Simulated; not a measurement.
# BaAl₂Si₂, one structure, two calculations

Cell: a Materials Project structure (computed, not necessarily an observed phase), atoms as given.

Space group Pnma (No. 62); a = 10.1501, b = 4.2427, c = 10.9119 Å.

```
site  Wyckoff  site symmetry       x       y       z
  Ba       4c            .m.  0.2473  0.2500  0.1748
 Al5       4c            .m.  0.6004  0.2500  0.0469
 Al9       4c            .m.  0.5410  0.2500  0.6178
Si13       4c            .m.  0.9764  0.2500  0.6556
Si17       4c            .m.  0.3544  0.2500  0.4588
```

One atom of each set is listed.

First run. Level of theory: DFT, PBE, plane waves and PAW, scalar-relativistic, 420 eV cutoff, Γ-centred 3×7×3 k-points, Fermi–Dirac smearing 0.02 eV.

| site | V_zz (10²¹ V/m²) | η |
| --- | --- | --- |
| Ba | -2.98 | 0.80 |
| Al5 | -0.58 | 0.36 |
| Al9 | -0.92 | 0.61 |
| Si13 | -0.23 | 0.49 |
| Si17 | 0.92 | 0.36 |

Second run. The same atoms and settings, except that the mesh is 4×8×3 and the Fermi–Dirac smearing is 0.05 eV.

Question: What does the second run give?

Answer: 

```
site   V_zz     η  change of V_zz
  Ba  -2.94  0.81           +0.04
 Al5  -0.58  0.38            0.00
 Al9  -0.92  0.61            0.00
Si13  -0.22  0.32           +0.01
Si17   0.89  0.42           -0.03
```

The largest change of V_zz is on Ba, from -2.98 to -2.94. In per cent, |V_zz| changes by -1 on Ba (all sites that start above 2). Where |V_zz| stays above 0.1, η moves most on Si13, from 0.49 to 0.32.

Without spin–orbit coupling (the program notes it for Ba) the gradients can shift by some per cent, and by up to a factor of two, as the program warns. Semilocal functionals make gaps too small and can close them, so the real compound need not be a metal.

Of two timed runs behind this (inputs of 20 atoms), the shorter took 31 s of wall time and the longer 50 s, on one thread of Intel Xeon 6975P-C (Granite Rapids). Launch command: `dft run input.yaml --threads 1 --pin off --max-ram 2560MiB --backend cpu --events-out ev --progress --plain --runs-dir out`. The hosts were shared, and the program was a development build.
